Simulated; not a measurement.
A run of the program is set up as follows.

File input.yaml:

```yaml
crystal:
  lattice:
    - [-1.485, 2.5720954492, 3.07]
    - [2.97, 0.0, 3.07]
    - [1.485, 2.5720954492, 0.0]
  atoms:
    - { symbol: Cr, position: [0.0, 0.0, 0.0], spin: -1.6 }
    - { symbol: Cr, position: [0.5, 0.5, 0.5], spin: -2.27 }
    - { symbol: B, position: [0.0833333333, 0.4166666667, 0.25] }
    - { symbol: B, position: [0.5833333333, 0.9166666667, 0.75] }
    - { symbol: B, position: [0.4166666667, 0.0833333333, 0.25] }
    - { symbol: B, position: [0.9166666667, 0.5833333333, 0.75] }
hamiltonian:
  xc: pbe
  pseudopotentials: { kind: paw }
magnetization:
  spin_polarized: true
kpoints:
  mp_grid: { grid: [8, 8, 8] }
scf:
  occupations: { method: fermi_dirac, width: 0.05 }
output:
  forces: true
  stress: true
  eigenvalues: true
```

Potentials or basis: built-in PAW.

Run with:

```sh
$ dft run input.yaml --threads 2 --pin off --max-ram 5632MiB --backend cpu --events-out ev --progress --plain --runs-dir out
```

Question: Estimate the site moments.

Answer: Cr -1.14; B +0.01 μB.

Question: Predict the pressure.

Answer: -4.5 GPa.

Question: Predict the band gap on the k mesh.

Answer: None (metal or under the smearing width).

Forces on the atoms (eV/Å):
```
Cr   0.000  0.000  0.000
Cr   0.000  0.000  0.000
B    0.014 -0.008  0.000
B    0.014 -0.008  0.000
B   -0.014  0.008  0.000
B   -0.014  0.008  0.000
```

Timing: the PBE single point behind this (6 atoms in its input) needed 25 s on 2 threads of Intel Xeon at 2.7 GHz, with a peak memory of 0.53 GiB. The host was shared with other jobs. The program was a development build.
